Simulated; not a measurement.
# Ti3AlC2: properties at the relaxed cell

The task here is to estimate one member of a computed series from the others.

The COD entry's cell or inner coordinates are ideal or old and differ from later refinements, so a difference from it is no clean test against experiment.

Program: an electronic-structure code. Level of theory: DFT PBEsol, scalar-relativistic, plane waves, PAW. These are calculated values, not measurements.

2 further runs of the same task are left out: 2 set aside as unsound or not needed. Runs told in other sessions of the task aren't counted.

## The structure to begin with

The structure is hexagonal, space group P6_3/mmc (No. 194). Conventional cell: a = 3.050 Å, b = 3.050 Å, c = 18.503 Å, α = 90.00°, β = 90.00°, γ = 120.00°. Ti (site symmetry -3m) has 6 C at 2.18 Å in its first shell of neighbours. Ti (site symmetry 3m) is surrounded by 3 C at 2.06 Å. Al (site symmetry -6m2) is surrounded by 6 Ti at 2.88 Å and 6 Al at 3.05 Å. Around C (site symmetry 3m) lie 6 Ti at 2.06 to 2.18 Å.

As a file:

```cif
data_structure
_symmetry_space_group_name_H-M 'P 1'
_symmetry_Int_Tables_number 1
_cell_length_a 3.0505
_cell_length_b 3.0505
_cell_length_c 18.5028
_cell_angle_alpha 90.000
_cell_angle_beta 90.000
_cell_angle_gamma 120.000
_cell_volume 149.11
loop_
_atom_site_label
_atom_site_type_symbol
_atom_site_fract_x
_atom_site_fract_y
_atom_site_fract_z
_atom_site_occupancy
Ti1 Ti 0.00000 0.00000 0.00000 1
Ti2 Ti 0.00000 0.00000 0.50000 1
Ti3 Ti 0.33333 0.66667 0.12687 1
Ti4 Ti 0.66667 0.33333 0.62687 1
Ti5 Ti 0.33333 0.66667 0.37313 1
Ti6 Ti 0.66667 0.33333 0.87313 1
Al1 Al 0.00000 0.00000 0.25000 1
Al2 Al 0.00000 0.00000 0.75000 1
C1 C 0.33333 0.66667 0.56917 1
C2 C 0.66667 0.33333 0.06917 1
C3 C 0.33333 0.66667 0.93083 1
C4 C 0.66667 0.33333 0.43083 1
```

This cell was relaxed beforehand with the same method: volume 12.43 Å³/atom, gap on the mesh none (metal).

The first run:

Contents of input.yaml:

```yaml
crystal:
  lattice:
    - [3.0196627138, 0.0, 0.0]
    - [-1.5098313569, 2.615104621, 0.0]
    - [0.0, 0.0, 18.3158650551]
  atoms:
    - { symbol: Ti, position: [0.0, 0.0, 0.0] }
    - { symbol: Ti, position: [0.0, 0.0, 0.5] }
    - { symbol: Ti, position: [0.3333333333, 0.6666666667, 0.1268657476] }
    - { symbol: Ti, position: [0.6666666667, 0.3333333333, 0.6268657476] }
    - { symbol: Ti, position: [0.3333333333, 0.6666666667, 0.3731342524] }
    - { symbol: Ti, position: [0.6666666667, 0.3333333333, 0.8731342524] }
    - { symbol: Al, position: [0.0, 0.0, 0.25] }
    - { symbol: Al, position: [0.0, 0.0, 0.75] }
    - { symbol: C, position: [0.3333333333, 0.6666666667, 0.5691688752] }
    - { symbol: C, position: [0.6666666667, 0.3333333333, 0.0691688752] }
    - { symbol: C, position: [0.3333333333, 0.6666666667, 0.9308311248] }
    - { symbol: C, position: [0.6666666667, 0.3333333333, 0.4308311248] }
basis:
  ecutwfc: 420
kpoints:
  mp_grid: { grid: [12, 12, 2] }
hamiltonian:
  xc: pbesol
scf:
  occupations: { method: gaussian, width: 0.1 }
output:
  forces: true
  stress: true
  eigenvalues: true
relax:
  adjacent_minimum: "off"
  f_tol: 0.01
  max_steps: 30
  cell: { stress_tol: 0.1, fix: [volume] }
```

The run is started by

```sh
dft run input.yaml --threads 2 --pin off --max-ram 5120MiB --backend cpu --events-out ev --progress --plain --runs-dir out
```

Steps of the session up to this table: The cell scaled to 0.97 of its volume; Point at V/V0 = 1.03; Point at V/V0 = 0.94; The cell scaled to 1.06 of its volume; Point at V/V0 = 0.91; Volume × 1.10; Volume × 0.88.

One of the session's tables, all rows but one given; the rest of the session is left out.

It belongs to the step «Fit of the equation of state». 

```
volume (Å³/atom)  energy above the lowest point (meV/atom)  pressure (GPa)
          10.935                                     117.0           28.11
          11.307                                      62.1           19.33
          11.680                                      26.1           11.84
          12.053                                       6.1            5.45
          12.426                                       0.0            0.00
          12.799                                         ?               ?
          13.171                                      20.9           -8.49
          13.668                                      54.0          -12.70
```

Estimate the missing values for volume (Å³/atom) = 12.799.

Worked estimate for «energy above the lowest point (meV/atom)». A straight line through the neighbours (12.426, 0.0) and (13.171, 20.9) gives 0.0 + (20.9 − 0.0) × (12.799 − 12.426) / (13.171 − 12.426) = 10.5; a parabola fitted to 4 rows on both sides gives 5.7.

**Answer.** energy above the lowest point (meV/atom): 5.5; pressure (GPa): -4.61. In «energy above the lowest point (meV/atom)» the line misses by +5.0 and the parabola by +0.2.

Run time: one of the runs behind this, the PBEsol cell relaxation (12 atoms in its input), took 19 s of wall time on 2 threads of AMD EPYC 9R45 (Zen 5), with a peak memory of 0.77 GiB. The host was shared, and the program was a development build.
